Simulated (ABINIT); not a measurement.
Runs of ABINIT 10.8.3 (patched build) on In2Au. The structure is cubic, space group Fm-3m (No. 225). The conventional cell has a = 6.502 Å, b = 6.502 Å, c = 6.502 Å, α = 90.00°, β = 90.00°, γ = 90.00°. Around Au (site symmetry m-3m) lie 8 In at 2.82 Å. In (site symmetry -43m) is surrounded by 4 Au at 2.82 Å. 

| task | level | potentials or basis | k mesh | cutoff (eV) | fine-grid cutoff | mesh quality | gap on the mesh (eV) | pressure (GPa) |
| --- | --- | --- | --- | --- | --- | --- | --- | --- |
| single point | LDA | JTH PAW LDA v2.0 | 4 × 4 × 4 | 680 | 1278.94 eV | coarse | none | (a) |
| band structure | LDA-PZ | JTH PAW LDA v2.0 | 7 × 7 × 7 | 680 | 1278.94 eV | not flagged | none | -1.1 |
| band structure | PBEsol | JTH PAW PBE v2.0 sp | 7 × 7 × 7 | 680 | 1278.94 eV | not flagged | none | 2.2 |
| band structure | LDA | JTH PAW LDA v2.0 | 7 × 7 × 7 | 680 | 1278.94 eV | not flagged | none | -1.1 |
| single point | r2SCAN | JTH PAW PBE v2.0 | 4 × 4 × 4 | 816 | 1414.99 eV | coarse | none | 2.1 |

Alike in all rows: no spin polarisation; cell as given; smearing fermi-dirac 0.05 eV.

Estimate the missing entries.

(a) -1.6.

Caveats: some runs use coarse meshes; spin-orbit coupling is left out, which moves the levels of the heavy elements (some runs); the PAW data sets were made with another functional, which shifts forces and pressure a little (some runs); this set keeps more shells in the core, which shifts pressures and gaps (some runs); the atomic spheres overlap (some runs).

A k mesh can miss the band edges, and the runs leave out spin-orbit coupling on Au, In.

A gap of «none» marks a metal or a gap under the smearing width.

The runs don't all hold the same shells in valence.

Runs at the PBE level aren't shown here.

Wall-clock times with 3 atoms in the input: LDA single point, 45 s; r2SCAN single point, 2.7 min; PBEsol band structure, 4.3 min; LDA-PZ band structure, 6.8 min; LDA band structure, 7.8 min. They ran on one thread of Arm Neoverse N1 or Arm Neoverse V1. Launch command: `abinit run.abi > log 2>&1`. The times give a sense of scale, and aren't a controlled comparison. The hosts were shared with other jobs, which can slow a run.
